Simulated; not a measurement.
Predict the output of the script below (the DFT code, driven from Python).

Script `cso_edit.py`:
```python
import dft as az

MESH = (6, 6, 6)
FILLING = "Fixed"
XC = "r2scan"

cell = (
    az.Lattice.of((3.293989, 1.901785, 2.02352), (-3.293989, 1.901785, 2.02352), (0.0, -3.803571, 2.02352))
    .atom("C", (0.797703, 0.797703, 0.797703))
    .atom("S", (0.541004, 0.541004, 0.541004))
    .atom("O", (0.991493, 0.991493, 0.991493))
)

calc = (
    cell.calculation()
    .basis(37 * az.Ry)
    .kpoints(*MESH)
    .occupations(FILLING)
    .functional(XC)
    .band_table()
)
typed = calc.input()
rows = []
for value in [0.0001, 1e-06, 1e-08]:
    edited = typed.set(az.key.scf.convergence.dr2_threshold, value)
    summary = az.Session.from_dict(edited).plan().execute().report
    rows.append((value, summary["free_energy_ev"], summary["n_iterations"], len(summary["eigenvalues_ev"][0]) if "eigenvalues_ev" in summary else 0))
for row in rows:
    print("; ".join(f"{name} = {round(v, 4) if isinstance(v, float) else v}" for name, v in zip(["threshold eV", "F eV", "iterations", "bands listed"], row)))
```

`python cso_edit.py` gives:
```text
threshold eV = 0.0001; F eV = -1725.0562; iterations = 6; bands listed = 12
threshold eV = 0.0; F eV = -1725.0562; iterations = 7; bands listed = 12
threshold eV = 0.0; F eV = -1725.0562; iterations = 8; bands listed = 12
```

Total energies depend on the potentials; only differences at equal settings carry meaning. A total without «per atom» is that of the whole cell that was run. The structure comes from a database of computed cells and needn't be a stable or known phase. It ran for 7.4 s on 1 thread of AMD EPYC 9R45 96-Core Processor (Zen 5) (shared host), peak memory 0.53 GiB.
